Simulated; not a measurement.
YCrO4:

```
CELL_PARAMETERS angstrom
-3.55600 3.55600 3.12550
3.55600 -3.55600 3.12550
3.55600 3.55600 -3.12550
ATOMIC_POSITIONS crystal
Y 0.75000 0.25000 0.50000
Y 0.00000 0.00000 0.00000
Cr 0.25000 0.75000 0.50000
Cr 0.50000 0.50000 0.00000
O 0.66800 0.85000 0.18200
O 0.60000 0.91800 0.68200
O 0.66800 0.48600 0.81800
O 0.23600 0.91800 0.31800
O 0.08200 0.76400 0.68200
O 0.15000 0.33200 0.81800
O 0.08200 0.40000 0.31800
O 0.51400 0.33200 0.18200
```

```yaml
Program: an electronic-structure code
Task: single point
Functional: PBE
Potentials_or_basis: all-electron LAPW, scalar-relativistic
Cutoff: 585 eV (chosen from the basis error)
Basis_error_allowed: 0.001 eV/atom
k_mesh: 6 × 6 × 6
Occupations: fermi-dirac, width 0.05 eV
Spin: collinear spin, ferromagnetic start
Starting_moments: "[0.0, 0.0, 3.0, 3.0, 0.0, 0.0, 0.0, 0.0, 0.0, 0.0, 0.0, 0.0] μB"
```

On this cell: pressure 6.4 GPa; largest force 1.539 eV/Å; net moment 2.00 μB per cell; site moments Y +0.01; Cr +0.80; O +0.01 μB; band gap on the k mesh none (metal or under the smearing width).

The same run follows on a disturbed copy (atoms moved at random, drawn with an rms of 0.05 Å):

```
CELL_PARAMETERS angstrom
-3.55600 3.55600 3.12550
3.55600 -3.55600 3.12550
3.55600 3.55600 -3.12550
ATOMIC_POSITIONS crystal
Y 0.74256 0.25419 0.50196
Y 0.98447 0.99333 0.99746
Cr 0.25192 0.74595 0.50495
Cr 0.49993 0.49480 0.99589
O 0.66912 0.84325 0.18890
O 0.59729 0.92014 0.68405
O 0.67129 0.48760 0.82551
O 0.23692 0.91909 0.32624
O 0.08749 0.77343 0.68727
O 0.14989 0.33075 0.81597
O 0.08373 0.40273 0.31601
O 0.52057 0.33918 0.18138
```

Question: What changes?

Answer: The energy (extrapolated to zero smearing) moves by +32.8 meV/atom; pressure 8.8 GPa; largest force 3.520 eV/Å; net moment 1.99 μB per cell; site moments Y +0.01; Cr +0.80, +0.75; O +0.01, +0.00 μB; band gap on the k mesh none (metal or under the smearing width).

Forces in eV/Å, atoms in the order of the input:
```
Y   -0.456  0.262 -0.022
Y   -0.022  0.462  0.525
Cr   0.764 -1.481  0.069
Cr   1.812 -0.857 -0.924
O    1.313 -0.247  1.311
O   -0.019  2.272  1.803
O   -2.661 -0.131  2.300
O   -0.053 -1.279  1.229
O    1.202  0.074 -1.469
O   -0.009 -1.281 -1.067
O   -1.825  0.058 -1.774
O   -0.045  2.148 -1.981
```

Stress tensor (GPa, compression positive):
```
 8.57  0.02 -0.84
 0.02  7.74  0.49
-0.84  0.49 10.19
```

Caveats: semilocal functionals often make such compounds metallic where correlation or magnetic order opens a gap, which also shifts bond lengths; only a ferromagnetic start was run, and an antiferromagnetic order may lie lower in energy; forces of over 1 eV/Å show positions far from the minimum, so gaps and moduli don't describe the material at rest (some runs).

Time and hardware: of two timed runs behind this (PBE single point; inputs of 12 atoms), the shorter took 83 s of wall time and the longer 14 min, on 8 threads of Intel Xeon 6975P-C (Granite Rapids). Launch command: `dft run input.yaml --threads 8 --pin off --max-ram 28672MiB --backend cpu --events-out ev --progress --plain --runs-dir out`. The hosts were shared with other jobs. The program was a development build.
